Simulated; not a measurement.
**Random displacements in InGaAs2**

Level of theory: DFT r2SCAN, scalar-relativistic, plane waves, PAW. The runs took a 500 eV cutoff, a Γ-centred 8×8×6 mesh and Gaussian smearing (0.03 eV). No spin polarisation. Energies are free energies at this smearing, counted from the undisturbed cell; pressure is positive in compression.

The undisturbed cell (as given, not relaxed at this level, and it needn't be the usual structure):

```
In Ga As
1.0
     4.22500    0.00000    0.00000
     0.00000    4.22500    0.00000
     0.00000    0.00000    5.96215
In Ga As
1 1 2
Cartesian
  0.0000 0.0000 2.9811
  2.1125 2.1125 0.0000
  2.1125 0.0000 4.5818
  0.0000 2.1125 1.3804
```

After a displacement of all atoms with no net shift and a strain of the cell, the run gives ΔE = 386.0 meV/atom; stress (xx, yy, zz, yz, xz, xy; compression positive) (-9.42, -4.12, -9.15, -2.81, -0.10, 1.47) GPa; gap on the mesh 0.07 eV.

```tsv
atom	Fx (eV/Å)	Fy	Fz
In1	0.158	-0.270	0.459
Ga2	0.110	-0.088	0.060
As3	0.195	-0.103	-0.798
As4	-0.463	0.460	0.279
```

**Question.** Which displacements (Å, in the unstrained cell) and strain were applied?

**Answer.**
| atom | ux | uy | uz |
| --- | --- | --- | --- |
| In1 | 0.00 | -0.03 | -0.06 |
| Ga2 | -0.02 | -0.01 | 0.01 |
| As3 | -0.09 | 0.07 | 0.13 |
| As4 | 0.11 | -0.04 | -0.08 |
Strain (Voigt, engineering shear): (0.1049, -0.0021, 0.1304, 0.1084, -0.0314, -0.1095).

Cost: 1 run of about 4.1 core-minutes, on Arm Neoverse V1 (shared hosts).